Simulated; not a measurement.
**SnH8N2Cl6: gradients before and after relaxing the atoms**

Start: a COD entry, taken as it stands.

Space group Fm-3m (No. 225); a = 10.0640 Å.

| site | Wyckoff | site symmetry | x | y | z |
| --- | --- | --- | --- | --- | --- |
| Sn | 4a | m-3m | 0.0000 | 0.0000 | 0.0000 |
| H | 32f | .3m | 0.3070 | 0.3070 | 0.3070 |
| N | 8c | -43m | 0.2500 | 0.2500 | 0.2500 |
| Cl | 24e | 4m.m | 0.5000 | 0.2413 | 0.5000 |

One atom of each set is listed; the run and its k-mesh use a cell of 17 atoms with edges of 7.12, 7.12, 7.12 Å.

All values are calculated (DFT, PBE, plane waves and PAW, scalar-relativistic, 420 eV cutoff, Γ-centred 5×5×5 k-points, Fermi–Dirac smearing 0.02 eV), not measured.

The largest force at the start is 1.7 eV/Å. Relaxing the ions at fixed cell moves them by 0.038 Å at most (atom 3, H) and 0.034 Å rms. End positions:

Sn (0.0000, 0.0000, 0.0000)
H (0.3092, 0.3092, 0.3092)
N (0.2500, 0.2500, 0.2500)
Cl (0.5000, 0.2449, 0.5000)

| site | moved (Å) | first shell before | first shell after | V_zz before (10²¹ V/m²) | η before |
| --- | --- | --- | --- | --- | --- |
| H | 0.038 | 1 N at 0.99 Å | 1 N at 1.03 Å | 3.93 | 0.00 |
| Cl | 0.036 | 1 Sn at 2.43 Å | 1 Sn at 2.46 Å | 16.31 | 0.00 |

**Question.** What are V_zz and η after the relaxation?

**Answer.** 

```json
{"site": "H", "V_zz after": "3.04", "η after": "0.00", "change of V_zz": "-0.89"}
{"site": "Cl", "V_zz after": "17.01", "η after": "0.00", "change of V_zz": "+0.70"}
```

The largest change of V_zz is on H, from 3.93 to 3.04. In per cent, |V_zz| changes by -23 on H, +4 on Cl (all sites that start above 0.5). Sites without a gradient aren't listed. The bond to hydrogen gets longer (H–N from 0.99 to 1.03 Å), and the gradient at hydrogen falls steeply with it.

Without spin–orbit coupling (the program notes it for Sn) the gradients can shift by some per cent, and by up to a factor of two, as the program warns. The lattice is static: at room temperature ammonium may turn and average the couplings of its hydrogen.
Before: At this cell the principal stresses reach 5 GPa in size with PBE, which can matter for small gradients.

Cost: of two timed runs behind this (inputs of 17 atoms), the shorter took 5.5 s of wall time and the longer 11 s, on one thread of AMD EPYC 9R45 (Zen 5). Launch command: `dft run input.yaml --threads 1 --pin off --max-ram 2560MiB --backend cpu --events-out ev --progress --plain --runs-dir out`. The hosts were shared, and the program was a development build.
